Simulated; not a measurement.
Molecular dynamics on a 2×2×2 supercell (16 atoms) of RbBr (Fm-3m), relaxed with r2SCAN. Forces come from r2SCAN in a plane-wave code: constant energy and volume (NVE), velocities drawn at 100 K, steps of 2 fs. Classical nuclei, no spin polarisation; a few dozen steps show the first response, not equilibrium.

```yaml
crystal:
  lattice:
    - [0.0, 6.9216640948, 6.9216640948]
    - [6.9216640948, 0.0, 6.9216640948]
    - [6.9216640948, 6.9216640948, 0.0]
  atoms:
    - { symbol: Rb, position: [0.0, 0.0, 0.0] }
    - { symbol: Br, position: [0.25, 0.25, 0.25] }
    - { symbol: Rb, position: [0.0, 0.0, 0.5] }
    - { symbol: Br, position: [0.25, 0.25, 0.75] }
    - { symbol: Rb, position: [0.0, 0.5, 0.0] }
    - { symbol: Br, position: [0.25, 0.75, 0.25] }
    - { symbol: Rb, position: [0.0, 0.5, 0.5] }
    - { symbol: Br, position: [0.25, 0.75, 0.75] }
    - { symbol: Rb, position: [0.5, 0.0, 0.0] }
    - { symbol: Br, position: [0.75, 0.25, 0.25] }
    - { symbol: Rb, position: [0.5, 0.0, 0.5] }
    - { symbol: Br, position: [0.75, 0.25, 0.75] }
    - { symbol: Rb, position: [0.5, 0.5, 0.0] }
    - { symbol: Br, position: [0.75, 0.75, 0.25] }
    - { symbol: Rb, position: [0.5, 0.5, 0.5] }
    - { symbol: Br, position: [0.75, 0.75, 0.75] }
kpoints:
  mp_grid: { grid: [2, 2, 2] }
hamiltonian:
  xc: r2scan
scf:
  occupations: { method: fermi_dirac, width: 0.02 }
md:
  ensemble: nve
  temperature: 100
  timestep: 2.0
  n_steps: 30
  initial_velocities: maxwell_boltzmann
  seed: 4298
```

Run as `dft run input.yaml --threads 4 --pin off --max-ram 3686MiB --backend cpu --events-out ev --progress --plain --runs-dir out`. It ended after 7.6 min on 4 threads of Arm Neoverse N1, on a shared host, load about 0.9 per core; peak host memory 2.9 GiB.

| step | t (fs) | T (K) | free energy F from step 0 (meV/atom) | kinetic energy (meV/atom) | largest force (eV/Å) |
| --- | --- | --- | --- | --- | --- |
| 0 | 0 | 100 | 0.0 | 12.1 | 0.00 |
| 1 | 2 | 100 | 0.0 | 12.1 | 0.01 |
| 2 | 4 | 100 | 0.0 | 12.1 | 0.02 |
| 3 | 6 | 99 | 0.1 | 12.0 | 0.02 |
| 4 | 8 | 99 | 0.1 | 12.0 | 0.03 |
| 5 | 10 | 98 | 0.2 | 11.9 | 0.04 |
| 6 | 12 | 98 | 0.3 | 11.8 | 0.05 |
| 7 | 14 | 97 | 0.4 | 11.7 | 0.06 |
| 8 | 16 | 96 | 0.5 | 11.6 | 0.06 |
| 9 | 18 | 95 | 0.7 | 11.5 | 0.07 |
| 10 | 20 | 93 | 0.8 | 11.3 | 0.08 |
| 11 | 22 | 92 | 1.0 | 11.2 | 0.09 |
| 12 | 24 | 91 | 1.1 | 11.0 | 0.10 |
| 13 | 26 | 89 | 1.3 | 10.8 | 0.10 |
| 14 | 28 | 87 | 1.5 | 10.6 | 0.11 |
| 15 | 30 | 86 | 1.7 | 10.4 | 0.12 |
| 16 | 32 | 84 | 2.0 | 10.2 | 0.13 |
| 17 | 34 | 82 | 2.2 | 9.9 | 0.13 |
| 18 | 36 | 80 | 2.4 | 9.7 | 0.14 |
| 19 | 38 | 78 | 2.7 | 9.4 | 0.15 |
| 20 | 40 | 76 | 2.9 | 9.2 | 0.16 |
| 21 | 42 | 74 | 3.2 | 8.9 | 0.16 |
| 22 | 44 | 72 | 3.5 | 8.7 | 0.17 |

The temperature goes from 100 K to 72 K in 44 fs. The conserved energy stays within 0.00 meV an atom. By the last step the atoms have moved 0.07 Å in the root mean square, the drift of the whole cell taken out, 0.13 Å at most. The job's limit cut the run after 22 of 30 steps.

Positions (Å) and forces (eV/Å) at step 22:
```
Rb  -0.012  -0.022   0.010     0.043   0.006   0.024
Br   3.463   3.480   3.424     0.029   0.017   0.070
Rb   3.499   3.455  -0.029    -0.100   0.045   0.011
Br   6.986   6.931   3.460    -0.105  -0.027  -0.030
Rb   3.471   0.047   3.448     0.031  -0.061   0.021
Br   6.890   3.479   6.933     0.017  -0.058  -0.019
Rb   6.889   3.473   3.478     0.056  -0.036   0.009
Br  10.427   6.948   6.865    -0.085  -0.002   0.071
Rb   0.084   3.449   3.428    -0.142   0.013   0.063
Br   3.488   6.968   6.951    -0.075  -0.072  -0.085
Rb   3.429   6.896   3.399     0.051   0.079   0.061
Br   6.864  10.271   6.941     0.111   0.126  -0.019
Rb   3.407   3.513   6.992     0.033  -0.049  -0.066
Br   6.900   6.914  10.466     0.051   0.000  -0.125
Rb   6.889   6.877   6.877     0.080   0.018   0.084
Br  10.388  10.381  10.424     0.004   0.000  -0.069
```
